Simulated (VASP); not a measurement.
# Settings for ZnO: self-consistent run

ZnO, P1 (no. 1), 4 atoms in the cell. PBE; PAW potentials Zn, O (PBE set). VASP 6.6.1. The atoms are moved at random off their ideal places.

Wanted: energy within 1 meV/atom; forces within 0.005 eV/Å; pressure within 0.1 GPa.

POSCAR:
```
ZnO
1.0
    3.2493080000      0.0000000000      0.0000000000
   -1.6246540000      2.8139832727      0.0000000000
    0.0000000000      0.0000000000      5.2057090000
Zn O
2 2
Direct
    0.6649010000      0.3325990000      0.0005780000
    0.3264960000      0.6638080000      0.5027940000
    0.3278260000      0.6650260000      0.8820290000
    0.6623960000      0.3266760000      0.3767380000
```

## One numerical tag moved

| One numerical tag moved | Energy less reference (meV/atom) | Forces, largest deviation (eV/Å) | Pressure (GPa) | SCF iterations |
|---|---|---|---|---|
| default | 0.0 | 0.0000 | 6.04 | 17 |
| DEPER = 0.6 | 0.0 | 0.0000 | 6.04 | 17 |
| NBLK = 64 | 0.0 | 0.0000 | 6.04 | 17 |
| EBREAK = 1e-10 | 0.0 | 0.0000 | 6.04 | 17 |
| RANDOM_GENERATOR = pcg_32 | 0.0 | 0.0000 | 6.04 | 17 |
| LMAXPAW = 0 | 0.1 | 0.0017 | 6.05 | 17 |
| DEPER = 0.05 | 0.0 | 0.0001 | 6.02 | 16 |
| NDAV = 2 | 0.0 | 0.0000 | 6.04 | 17 |
| LCORR = F | 0.0 | 0.0001 | 6.02 | 17 |

Chosen: default.

## The input

INCAR:
```
SYSTEM = ZnO
  ALGO = Normal
  EDIFF = 1E-7
  ENCUT = 520
  ISIF = 2
  ISMEAR = 0
  LASPH = .True.
  LCHARG = .False.
  LREAL = .False.
  LWAVE = .False.
  NELM = 100
  PREC = Accurate
  SIGMA = 0.02
```

KPOINTS:
```
k-points
0
Gamma
  8 8 5
```

Commands:
```
cat potpaw_PBE.64/Zn/POTCAR potpaw_PBE.64/O/POTCAR > POTCAR
mpirun -np 1 vasp_std > vasp.out
```

The chosen input took VASP 6.6.1 102 s on 1 core (AMD EPYC 9R45 (Zen 5)), a shared host.

## An input that fails: LMAXPAW = -1 without LASPH

It runs to its end, but against the unchanged starting input it is off by 8.0 meV/atom in the energy, 0.0043 eV/Å in the forces, 0.53 GPa in the pressure.

Changes against the starting input:
```
- LASPH = True
+ LASPH = False
+ LMAXPAW = -1
```
